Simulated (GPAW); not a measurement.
## Cr3GaN in GPAW: convergence with k mesh

Input of the first run (k mesh 2 × 2 × 2); the others differ in this setting and in those tied to it:

Contents of run.py:

```python
from ase.dft.bandgap import bandgap
from ase.io import read, write
from ase.units import GPa
from gpaw import GPAW, PW

atoms = read('POSCAR')
atoms.set_initial_magnetic_moments([0.0, 3.0, 3.0, 3.0, 0.0])

calc = GPAW(mode=PW(800),
            xc='PBE',
            kpts={'size': (2, 2, 2), 'gamma': True},
            occupations={'name': 'fermi-dirac', 'width': 0.05},
            setups={'Cr': 'v3'},
            nbands=-17,
            convergence={'density': 1e-05, 'energy': 1e-05},
            maxiter=100,
            txt='gpaw.txt')
atoms.calc = calc
energy = atoms.get_potential_energy()
forces = atoms.get_forces()
stress = atoms.get_stress()
calc.write('gs.gpw')
write('result.traj', atoms)
print(f'Energy: {energy:.6f} eV')
print('Forces (eV/A):')
print(forces.round(4))
print('Stress (GPa):', (stress / GPa).round(3))
print('Moments:', calc.get_magnetic_moments().round(3))
print('Fermi level:', round(calc.get_fermi_level(), 4), 'eV')
print(f'Gap: {bandgap(calc)[0]:.4f} eV, direct: {bandgap(calc, direct=True)[0]:.4f} eV')
```

POSCAR

```
Cr3GaN
1.0
    3.8292020000      0.0000000000      0.0000000000
    0.0000000000      3.8292020000      0.0000000000
    0.0000000000      0.0000000000      3.8292020000
Ga Cr N
1 3 1
Direct
    0.0000000000      0.0000000000      0.0000000000
    0.5000000000      0.5000000000      0.0000000000
    0.0000000000      0.5000000000      0.5000000000
    0.5000000000      0.0000000000      0.5000000000
    0.5000000000      0.5000000000      0.5000000000
```

Potentials or basis: GPAW PAW data sets (gpaw-data 1.2.1), newer versions, pw.

Launch:

```sh
$ OMP_NUM_THREADS=1 python run.py
```

The cell comes from a database or a generator and needn't be the stable form of this composition.

Hardware: 1 thread of Arm Neoverse V1 (shared host).

| k mesh | energy less the tightest run, at zero smearing (meV/atom) | pressure (GPa) | largest site moment (μB) | SCF cycles | CPU time (s) | peak memory (GiB) |
| --- | --- | --- | --- | --- | --- | --- |
| 2 × 2 × 2 | 103.91 | 4.00 | 0.88 | 43 | 98 | 0.21 |
| 3 × 3 × 3 | not converged | - | - | - | - | - |
| 4 × 4 × 4 | -1.80 | -0.81 | 0.20 | 22 | 100 | 0.23 |
| 5 × 5 × 5 | -4.71 | -1.07 | 0.00 | 47 | 220 | 0.24 |
| 6 × 6 × 6 | 3.30 | -0.77 | 0.16 | 22 | 190 | 0.28 |
| 8 × 8 × 8 | 1.84 | -0.88 | 0.00 | 26 | 390 | 0.35 |
| 9 × 9 × 9 | 0.00 | -0.94 | 0.00 | 22 | 310 | 0.35 |

Against the tightest run, the pressure stays within 0.1 GPa from 8 × 8 × 8 on; the largest site moment stays within 0.02 μB from 8 × 8 × 8 on. Not settled before the last step: the energy (to 1 meV/atom). Meshes of other sizes hit other points, so gaps and Fermi surfaces needn't settle smoothly. The tightest run that finished is the yardstick and may itself not be fully converged.

Caveat, for the tightest run too: the starting moments collapsed, and a magnetic state may lie lower.
